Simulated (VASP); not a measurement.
# CdS: transport in the constant relaxation-time approximation, by functional and spin-orbit coupling

CdS, P6_3mc (no. 186), 4 atoms in the cell.

| Functional | Spin-orbit coupling | Variation | Dense mesh (KPOINTS_ELPH) | Electron mobility at 300 K (cm^2/(V s)) | Hole mobility at 300 K (cm^2/(V s)) | Electrons less holes for that mobility (10^18 cm^-3) | Holes less electrons for that mobility (10^18 cm^-3) | Seebeck coefficient under electron doping at 300 K (uV/K) |
|---|---|---|---|---|---|---|---|---|
| PBE | no | as recommended | 32 × 32 × 17 | 142 | 15 | 5.00 | 5.00 | -112 |
| PBEsol | no | as recommended | 32 × 32 × 17 | 154 | 15 | 5.00 | 5.00 | -104 |
| LDA | no | as recommended | 32 × 32 × 17 | 165 | 15 | 5.00 | 5.00 | -98 |
| r2SCAN | no | as recommended | 32 × 32 × 17 | 123 | 15 | 5.00 | 5.00 | -127 |
| PBE | no | no spin-orbit coupling, the same coarser mesh | 30 × 30 × 16 | 146 | 15 | 5.00 | 5.00 | -112 |
| PBE | no | range of temperatures, another relaxation time | 32 × 32 × 17 | 284 | 30 | 5.00 | 5.00 | -112 |
| PBE | no | linear energy grid | 32 × 32 × 17 | 142 | 15 | 5.00 | 5.00 | -111 |
| PBE | no | band velocities written | 7 × 7 × 4 | 51 | 17 | 5.00 | 5.00 | -86 |
| PBE | no | carriers typed another way | 32 × 32 × 17 | 170 | 15 | 1.00 | 1.00 | -221 |
| PBE | yes | spin-orbit coupling on, coarser mesh | 30 × 30 × 16 | 146 | 14 | 5.00 | 5.00 | -112 |

Limits: Conductivity, mobility and heat conductivity scale with the typed relaxation time, here the same at all temperatures, so the change of scattering with temperature is missing; rows 1, 2, 3, 4, 5, 6, 7, 8, 9: runs without spin-orbit coupling miss its shifts and splittings of the bands, which are large with heavy elements; convergence in the dense mesh isn't shown: a finer one can change the values by tens of percent, and electrons in a sharp valley severalfold.

## Input of the first row

INCAR:
```
ALGO = Normal ; EDIFF = 1E-8
EFERMI = MIDGAP ; ELPH_FERMI_NEDOS = 2001
ELPH_ISMEAR = -24 ; ELPH_MODE = TRANSPORT
ELPH_SCATTERING_APPROX = CRTA ; ELPH_SELFEN_CARRIER_DEN = -5e19 -5e18 5e18 5e19
ELPH_SELFEN_TEMPS = 300 500 700 900 ; ENCUT = 360
GGA = PE ; ISMEAR = 0
KPAR = 4 ; LASPH = True
LCHARG = False ; LREAL = False
LWAVE = False ; NELM = 100
PREC = Accurate ; SIGMA = 0.01
TRANSPORT_NEDOS = 2001 ; TRANSPORT_RELAXATION_TIME = 1E-14
```

KPOINTS:
```
k-points
0
Gamma
  5 5 3
```

KPOINTS_ELPH:
```
Automatic mesh
0
Gamma
  32 32 17
  0 0 0
```

POSCAR:
```
CdS
1.0
    4.1500000000      0.0000000000      0.0000000000
   -2.0750000000      3.5940054257      0.0000000000
    0.0000000000      0.0000000000      6.7370000000
Cd S
2 2
Direct
    0.6666666667      0.3333333333      0.5000000000
    0.3333333333      0.6666666667      0.0000000000
    0.6666666667      0.3333333333      0.8750000000
    0.3333333333      0.6666666667      0.3750000000
```

Commands:
```
cat potpaw_PBE.64/Cd/POTCAR potpaw_PBE.64/S/POTCAR > POTCAR
mpirun -np 4 vasp_std > vasp.out
```

Changes of the last row against the first:
```
+ LSORBIT = True
+ GGA_COMPAT = False
+ MAGMOM = 12*0
- mpirun -np 4 vasp_std > vasp.out
+ mpirun -np 4 vasp_ncl > vasp.out
(KPOINTS_ELPH)
-  32 32 17
+  30 30 16
```

VASP 6.6.1 took 378 s on 4 cores (Intel Xeon Platinum 8259CL @ 2.50GHz (Skylake/Cascade Lake)), a shared host.
